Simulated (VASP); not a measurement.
# LiTaO3 (R3c) in VASP: notebook

Runs on LiTaO3. Level: PBE+U. Tasks: density of states.

All numbers are computed with VASP 6.6.1; they aren't measurements. Logs are shortened: lines on timing, memory, paths and dates and some standing lists are left out, and cuts for length are marked.

## Step 1: Starting point

The structure is trigonal, space group R3c (No. 161). The conventional cell has a = 5.154 Å, b = 5.154 Å, c = 13.783 Å, α = 90.00°, β = 90.00°, γ = 120.00°. Ta (site symmetry 3) has 6 O at 1.91 to 2.07 Å as nearest neighbours. O (site symmetry 1) has 2 Ta at 1.91 to 2.07 Å and 1 Li at 2.04 Å as nearest neighbours. Li (site symmetry 3) has 6 O at 2.04 to 2.31 Å as nearest neighbours.

## Step 2: Density of states, PBE+U

File POSCAR:

```
LiTaO3
1.0
    2.5770000000      1.4878316437      4.5943333333
   -2.5770000000      1.4878316437      4.5943333333
    0.0000000000     -2.9756632874      4.5943333333
Ta O Li
2 6 2
Direct
    0.4991000000      0.4991000000      0.4991000000
    0.9991000000      0.9991000000      0.9991000000
    0.1363000000      0.7735700000      0.3807300000
    0.7735700000      0.3807300000      0.1363000000
    0.3807300000      0.1363000000      0.7735700000
    0.8807300000      0.2735700000      0.6363000000
    0.6363000000      0.8807300000      0.2735700000
    0.2735700000      0.6363000000      0.8807300000
    0.2192000000      0.2192000000      0.2192000000
    0.7192000000      0.7192000000      0.7192000000
```

File INCAR.step1:

```
SYSTEM = LiTaO3
PREC     = Accurate       ! precision mode
ENCUT    = 520            ! plane-wave cutoff, eV
EDIFF    = 1E-7           ! SCF threshold, eV
ISMEAR   = -1             ! smearing method
SIGMA    = 0.05           ! smearing width, eV
LREAL    = .FALSE.        ! projectors in reciprocal space
LASPH    = .TRUE.         ! aspherical terms in the spheres
NELM     = 100            ! most SCF steps
ALGO     = Normal         ! electronic algorithm
ISIF     = 2              ! what is computed and relaxed
LWAVE    = .FALSE.        ! write WAVECAR
LCHARG   = .TRUE.         ! write CHGCAR
LMAXMIX  = 4              ! l up to which the mixer works
LDAU     = .TRUE.         ! DFT+U
LDAUTYPE = 2            
LDAUL    = 2 -1 -1        ! shell
LDAUU    = 2 0 0          ! U, eV
LDAUJ    = 0 0 0        
LDAUPRINT= 1            
GGA      = PE             ! functional
```

File KPOINTS.step1:

```
Automatic mesh
0
G
  5 5 5
  0 0 0
```

File INCAR.step2:

```
SYSTEM = LiTaO3
PREC     = Accurate       ! precision mode
ENCUT    = 520            ! plane-wave cutoff, eV
EDIFF    = 1E-7           ! SCF threshold, eV
ISMEAR   = -5             ! smearing method
SIGMA    = 0.05           ! smearing width, eV
LREAL    = .FALSE.        ! projectors in reciprocal space
LASPH    = .TRUE.         ! aspherical terms in the spheres
NELM     = 100            ! most SCF steps
ALGO     = Normal         ! electronic algorithm
ISIF     = 2              ! what is computed and relaxed
LWAVE    = .FALSE.        ! write WAVECAR
LCHARG   = .FALSE.        ! write CHGCAR
LMAXMIX  = 4              ! l up to which the mixer works
LDAU     = .TRUE.         ! DFT+U
LDAUTYPE = 2            
LDAUL    = 2 -1 -1        ! shell
LDAUU    = 2 0 0          ! U, eV
LDAUJ    = 0 0 0        
LDAUPRINT= 1            
GGA      = PE             ! functional
LORBIT   = 10             ! projections on sites
NEDOS    = 1001           ! points of the DOS
ICHARG   = 11             ! starting density
```

File KPOINTS.step2:

```
Automatic mesh
0
G
  8 8 8
  0 0 0
```

Potentials or basis: VASP PAW PBE potentials, release 64 (Ta_pv, O, Li_sv).

Run with:

```console
> cat potpaw_PBE.64/Ta_pv/POTCAR potpaw_PBE.64/O/POTCAR potpaw_PBE.64/Li_sv/POTCAR > POTCAR
> cp INCAR.step1 INCAR
> cp KPOINTS.step1 KPOINTS
> mpirun -np 1 vasp_std > vasp.out
> cp INCAR.step2 INCAR
> cp KPOINTS.step2 KPOINTS
> mpirun -np 1 vasp_std > vasp.out
```

OUTCAR:

```text
SYSTEM = LiTaO3
   PREC = Accurate
   ENCUT = 520
   EDIFF = 1E-7
   ISMEAR = -5
   LREAL = .FALSE.
   LASPH = .TRUE.
   NELM = 100
   ISIF = 2
   GGA = PE
   LORBIT = 10
   ICHARG = 11

 ion  position               nearest neighbor table
   1  0.499  0.499  0.499-   5 1.91   4 1.91   3 1.91   7 2.07   8 2.07   6 2.07  10 3.03   9 3.07
                             9 3.07   9 3.07
   2  0.999  0.999  0.999-   7 1.91   6 1.91   8 1.91   5 2.07   3 2.07   4 2.07   9 3.03  10 3.07
                            10 3.07  10 3.07
   3  0.136  0.774  0.381-   1 1.91  10 2.04   2 2.07
   4  0.774  0.381  0.136-   1 1.91  10 2.04   2 2.07
   5  0.381  0.136  0.774-   1 1.91  10 2.04   2 2.07
   6  0.881  0.274  0.636-   2 1.91   9 2.04   1 2.07
   7  0.636  0.881  0.274-   2 1.91   9 2.04   1 2.07
   8  0.274  0.636  0.881-   2 1.91   9 2.04   1 2.07
   9  0.219  0.219  0.219-   8 2.04   6 2.04   7 2.04   2 3.03   1 3.07   1 3.07   1 3.07
  10  0.719  0.719  0.719-   3 2.04   4 2.04   5 2.04   1 3.03   2 3.07   2 3.07   2 3.07

  LATTYP: Found a trigonal (rhomboedric) cell.
 ALAT       =     5.4737985693
 COS(alpha) =     0.5567168643

  Lattice vectors:

 A1 = (   2.5770000000,   1.4878316437,   4.5943333333)
 A2 = (  -2.5770000000,   1.4878316437,   4.5943333333)
 A3 = (   0.0000000000,  -2.9756632874,   4.5943333333)

Analysis of symmetry for initial positions (statically):
=====================================================================
 Subroutine PRICEL returns:
 Original cell was already a primitive cell.

 Routine SETGRP: Setting up the symmetry group for a
 trigonal (rhombohedral) supercell.

 Subroutine GETGRP returns: Found  6 space group operations
 (whereof  3 operations were pure point group operations)
 out of a pool of 12 trial point group operations.

The static configuration has the point symmetry C_3 .
 The point group associated with its full space group is C_3v.

Analysis of symmetry for dynamics (positions and initial velocities):
=====================================================================
 Subroutine PRICEL returns:
[... 229 lines left out ...]
  o =  0.1529  v =  0.0000  0.0000 -1.0000  0.0000  0.0000  0.0000  0.0000  0.0000  0.0000  0.0000      0.0000  0.0000  0.0000  0.0000  0.0000  0.0000  0.0000  0.0000  0.0000  0.0000
  o =  0.1529  v =  0.0000  0.0000  0.0000  0.0000  0.0000  0.0000  0.0000 -1.0000  0.0000  0.0000      0.0000  0.0000  0.0000  0.0000  0.0000  0.0000  0.0000  0.0000  0.0000  0.0000
  o =  0.2977  v =  0.0000  0.0000  0.0000  0.0000  0.0000 -0.5379 -0.7948 -0.0000  0.0003  0.2812      0.0000  0.0000  0.0000  0.0000  0.0000  0.0000  0.0000  0.0000  0.0000  0.0000
  o =  0.2977  v = -0.5379 -0.7948 -0.0000  0.0003  0.2812  0.0000  0.0000  0.0000  0.0000  0.0000      0.0000  0.0000  0.0000  0.0000  0.0000  0.0000  0.0000  0.0000  0.0000  0.0000
  o =  0.2977  v =  0.2812 -0.0003 -0.0000 -0.7948  0.5379  0.0000  0.0000  0.0000  0.0000  0.0000      0.0000  0.0000  0.0000  0.0000  0.0000  0.0000  0.0000  0.0000  0.0000  0.0000
  o =  0.2977  v =  0.0000  0.0000  0.0000  0.0000  0.0000  0.2812 -0.0003 -0.0000 -0.7948  0.5379      0.0000  0.0000  0.0000  0.0000  0.0000  0.0000  0.0000  0.0000  0.0000  0.0000

 number of electron      64.0000000 magnetization

 Free energy of the ion-electron system (eV)
  ---------------------------------------------------
  ext. energy  EPLUGINS =         0.00000000
  ---------------------------------------------------
  free energy    TOTEN  =       -81.08172649 eV

  energy without entropy =      -81.08172649  energy(sigma->0) =      -81.08172649

 E-fermi :   1.8573     XC(G=0): -10.8667

 val. band max:        1.8449036558   @ k =   0.1250   0.1250   0.1250
 cond. band min:       5.9832615354   @ k =   0.0000   0.0000   0.0000
 fundamental gap:      4.1383578796
 Fermi energy:         1.8572741089

 k-point     1 :       0.0000    0.0000    0.0000
  band No.  band energies     occupation
      1     -40.8313      2.00000
      2     -40.8287      2.00000
      3     -32.1895      2.00000
      4     -32.1895      2.00000
      5     -32.1605      2.00000
      6     -32.0800      2.00000
[... 973 lines left out ...]
     37       7.9352      0.00000
     38       8.1869      0.00000

 [... further k-points ...]
[... 5 lines left out ...]
  --------------------------------------------------------------------------------------
  -------------------------------------------------------------------------------------
  Total        5.7681586      5.7681586      5.3332261     -0.0000000      0.0000000      0.0000000
  in kB       87.4391266     87.4391266     80.8460141     -0.0000000      0.0000000      0.0000000
  external PRESSURE =      85.2414224 kB  Pullay stress =       0.0000000 kB

 VOLUME and BASIS-vectors are now :
 -----------------------------------------------------------------------------
  energy-cutoff  :      520.00
  volume of cell :      105.69
      direct lattice vectors                 reciprocal lattice vectors
     2.577000000  1.487831644  4.594333333     0.194024059  0.112019843  0.072553145
    -2.577000000  1.487831644  4.594333333    -0.194024059  0.112019843  0.072553145
     0.000000000 -2.975663287  4.594333333     0.000000000 -0.224039685  0.072553145

 POSITION                                       TOTAL-FORCE (eV/Angst)
 -----------------------------------------------------------------------------------
      0.00000      0.00000      6.87910         0.000000     -0.000000      0.693647
      0.00000      0.00000     13.77060         0.000000     -0.000000      0.693647
     -1.64224      0.22081      5.92945        -0.495566     -0.147027     -0.216277
      1.01235      1.31182      5.92945         0.120454      0.502687     -0.216277
      0.62990     -1.53263      5.92945         0.375112     -0.355660     -0.216277
      1.56465     -0.17601      8.22661        -0.120454      0.502687     -0.216277
     -0.62990      1.44303      8.22661        -0.375112     -0.355660     -0.216277
     -0.93476     -1.26702      8.22661         0.495566     -0.147027     -0.216277
      0.00000      0.00000      3.02123         0.000000     -0.000000     -0.044815
      0.00000      0.00000      9.91273         0.000000     -0.000000     -0.044815
 -----------------------------------------------------------------------------------
    total drift:                               -0.000000      0.000000     -0.001109

  FREE ENERGIE OF THE ION-ELECTRON SYSTEM (eV)
  ---------------------------------------------------
  free  energy   TOTEN  =       -81.0817264925 eV

  energy  without entropy=      -81.0817264925  energy(sigma->0) =      -81.08172649

 total charge

# of ion       s       p       d       tot
------------------------------------------
    1        0.368   6.370   2.032   8.770
    2        0.368   6.370   2.032   8.770
    3        1.564   3.547   0.000   5.111
    4        1.564   3.547   0.000   5.111
    5        1.564   3.547   0.000   5.111
    6        1.564   3.547   0.000   5.111
    7        1.564   3.547   0.000   5.111
    8        1.564   3.547   0.000   5.111
    9        2.015   0.047   0.000   2.062
   10        2.015   0.047   0.000   2.062
--------------------------------------------------
tot         14.151  34.118   4.064  52.333
```

OUTCAR.step1:

```text
SYSTEM = LiTaO3
   PREC = Accurate
   ENCUT = 520
   EDIFF = 1E-7
   ISMEAR = -1
   LREAL = .FALSE.
[... 1100 lines left out ...]
     -0.93476     -1.26702      8.22661         0.495665     -0.147102     -0.216233
      0.00000      0.00000      3.02123        -0.000000     -0.000000     -0.044821
      0.00000      0.00000      9.91273        -0.000000      0.000000     -0.044821
 -----------------------------------------------------------------------------------
    total drift:                               -0.000000      0.000000     -0.001352

  FREE ENERGIE OF THE ION-ELECTRON SYSTEM (eV)
  ---------------------------------------------------
  free  energy   TOTEN  =       -81.0816332902 eV

  energy  without entropy=      -81.0816332902  energy(sigma->0) =      -81.08163329
```

OSZICAR.step1:

```text
N       E                     dE             d eps       ncg     rms          rms(c)
DAV:   1     0.605075700831E+03    0.60508E+03   -0.35328E+04  1460   0.178E+03
DAV:   2    -0.502674774816E+02   -0.65534E+03   -0.63425E+03  1800   0.477E+02
DAV:   3    -0.959879453898E+02   -0.45720E+02   -0.45527E+02  1924   0.125E+02
DAV:   4    -0.983427923587E+02   -0.23548E+01   -0.23513E+01  2464   0.224E+01
DAV:   5    -0.985528824956E+02   -0.21009E+00   -0.21007E+00  1964   0.380E+00    0.521E+01
DAV:   6    -0.812505322459E+02    0.17302E+02   -0.84938E+01  1620   0.541E+01    0.201E+01
DAV:   7    -0.811517734637E+02    0.98759E-01   -0.42419E+00  1684   0.110E+01    0.114E+01
DAV:   8    -0.810831227856E+02    0.68651E-01   -0.71398E-01  1726   0.514E+00    0.963E-01
DAV:   9    -0.810802166524E+02    0.29061E-02   -0.61057E-02  2046   0.135E+00    0.356E-01
DAV:  10    -0.810814538289E+02   -0.12372E-02   -0.82784E-03  1714   0.698E-01    0.116E-01
DAV:  11    -0.810816019560E+02   -0.14813E-03   -0.17672E-03  1668   0.253E-01    0.586E-02
DAV:  12    -0.810816345406E+02   -0.32585E-04   -0.24945E-04  1904   0.983E-02    0.210E-02
DAV:  13    -0.810816326924E+02    0.18482E-05   -0.33867E-05  1660   0.399E-02    0.488E-03
DAV:  14    -0.810816332926E+02   -0.60023E-06   -0.42151E-06  1890   0.118E-02    0.329E-03
DAV:  15    -0.810816332902E+02    0.24220E-08   -0.87263E-07  1634   0.463E-03
   1 F= -.81081633E+02 E0= -.81081633E+02  d E =-.234917E-10
```

It took 3.6 min on 1 thread of AMD EPYC 9R45 (Zen 5), shared host; peak memory 0.35 GiB.

Results:

| Quantity | Value |
| --- | --- |
| Valence electrons inside the program's atomic spheres | Ta 8.77; O 5.11; Li 2.06 |

States per cell in windows of 1 eV (zero at the valence-band top; states under -8 eV left out):
```csv
from (eV),total,Ta1_d,Ta2_d,O3_p,O4_p,O5_p,O6_p
-8.0,0.00,0.00,0.00,0.00,0.00,0.00,0.00
-7.0,0.00,0.00,0.00,0.00,0.00,0.00,0.00
-6.0,0.00,0.00,0.00,0.00,0.00,0.00,0.00
-5.0,6.27,0.65,0.65,0.52,0.52,0.52,0.52
-4.0,5.79,0.45,0.45,0.48,0.48,0.48,0.48
-3.0,6.49,0.37,0.37,0.59,0.59,0.59,0.59
-2.0,6.37,0.19,0.19,0.66,0.66,0.66,0.66
-1.0,11.71,0.15,0.15,1.36,1.36,1.36,1.36
0.0,0.00,0.00,0.00,0.00,0.00,0.00,0.00
1.0,0.00,0.00,0.00,0.00,0.00,0.00,0.00
2.0,0.00,0.00,0.00,0.00,0.00,0.00,0.00
3.0,0.00,0.00,0.00,0.00,0.00,0.00,0.00
4.0,4.09,1.39,1.39,0.08,0.08,0.08,0.08
5.0,4.57,1.48,1.48,0.13,0.13,0.13,0.13
6.0,3.51,1.14,1.14,0.11,0.11,0.11,0.11
7.0,0.00,0.00,0.00,0.00,0.00,0.00,0.00
```

Eigenvalues of the final occupation matrices:
| site | spin | trace | eigenvalues |
| --- | --- | --- | --- |
| site 1 d | 1 | 1.04 | 0.15 0.15 0.15 0.30 0.30 |
| site 1 d | 2 | 1.04 | 0.15 0.15 0.15 0.30 0.30 |
| site 2 d | 1 | 1.04 | 0.15 0.15 0.15 0.30 0.30 |
| site 2 d | 2 | 1.04 | 0.15 0.15 0.15 0.30 0.30 |

Caveat: the cutoff is under 1.25 times the usual one of these potentials, so pressure, stress and relaxed cells hold a basis-set (Pulay) error.

## Step 3: Density of states, PBE+U

POSCAR is that of step 2.

INCAR.step1: that of step 2 with these lines changed.

```diff
@@ -17,3 +17,3 @@
 LDAUL    = 2 -1 -1        ! shell
-LDAUU    = 2 0 0          ! U, eV
+LDAUU    = 3 0 0          ! U, eV
 LDAUJ    = 0 0 0
```

KPOINTS.step1 is that of step 2.

INCAR.step2: that of step 2 with these lines changed.

```diff
@@ -17,3 +17,3 @@
 LDAUL    = 2 -1 -1        ! shell
-LDAUU    = 2 0 0          ! U, eV
+LDAUU    = 3 0 0          ! U, eV
 LDAUJ    = 0 0 0
```

KPOINTS.step2 is that of step 2.

Potentials or basis: VASP PAW PBE potentials, release 64 (Ta_pv, O, Li_sv).

Run with:

```console
> cat potpaw_PBE.64/Ta_pv/POTCAR potpaw_PBE.64/O/POTCAR potpaw_PBE.64/Li_sv/POTCAR > POTCAR
> cp INCAR.step1 INCAR
> cp KPOINTS.step1 KPOINTS
> mpirun -np 1 vasp_std > vasp.out
> cp INCAR.step2 INCAR
> cp KPOINTS.step2 KPOINTS
> mpirun -np 1 vasp_std > vasp.out
```

It took 3.6 min on 1 thread of AMD EPYC 9R45 (Zen 5), shared host; peak memory 0.35 GiB.

It converged, with:

```yaml
Valence_electrons_inside_the_program's_atomic_spheres: Ta 8.73; O 5.12; Li 2.06
```

Levels at points of the mesh, in eV from the valence-band top:
```
           k point  band 29  band 30  band 31  band 32  band 33  band 34  band 35  band 36
(0.00, 0.00, 0.00)    -0.48    -0.35    -0.02    -0.02     4.28     4.28     4.59     6.26
(0.50, 0.00, 0.00)    -0.35    -0.35    -0.24    -0.24     5.04     5.04     5.68     5.68
(0.50, 0.50, 0.00)    -0.93    -0.55    -0.45    -0.25     4.34     4.91     5.52     5.60
(0.50, 0.50, 0.50)    -0.30    -0.30    -0.30    -0.30     5.59     5.59     5.90     5.90
```

States per cell in windows of 1 eV (zero at the valence-band top; states under -8 eV left out):
```tsv
from (eV)	total	Ta1_d	Ta2_d	O3_p	O4_p	O5_p	O6_p
-8.0	0.00	0.00	0.00	0.00	0.00	0.00	0.00
-7.0	0.00	0.00	0.00	0.00	0.00	0.00	0.00
-6.0	0.00	0.00	0.00	0.00	0.00	0.00	0.00
-5.0	6.22	0.64	0.64	0.51	0.51	0.51	0.51
-4.0	5.93	0.45	0.45	0.49	0.49	0.49	0.49
-3.0	6.54	0.36	0.36	0.60	0.60	0.60	0.60
-2.0	6.50	0.18	0.18	0.67	0.67	0.67	0.67
-1.0	11.22	0.14	0.14	1.31	1.31	1.31	1.31
0.0	0.00	0.00	0.00	0.00	0.00	0.00	0.00
1.0	0.00	0.00	0.00	0.00	0.00	0.00	0.00
2.0	0.00	0.00	0.00	0.00	0.00	0.00	0.00
3.0	0.00	0.00	0.00	0.00	0.00	0.00	0.00
4.0	3.36	1.14	1.14	0.06	0.06	0.06	0.06
5.0	4.76	1.54	1.54	0.13	0.13	0.13	0.13
6.0	4.29	1.40	1.40	0.13	0.13	0.13	0.13
7.0	0.00	0.00	0.00	0.00	0.00	0.00	0.00
```

Eigenvalues of the final occupation matrices:
```csv
site,spin,trace,eigenvalues
site 1 d,1,1.02,0.14 0.14 0.15 0.30 0.30
site 1 d,2,1.02,0.14 0.14 0.15 0.30 0.30
site 2 d,1,1.02,0.14 0.14 0.15 0.30 0.30
site 2 d,2,1.02,0.14 0.14 0.15 0.30 0.30
```

Caveat: the cutoff is under 1.25 times the usual one of these potentials, so pressure, stress and relaxed cells hold a basis-set (Pulay) error. Spin-orbit coupling is left out, which matters for the levels of Ta.
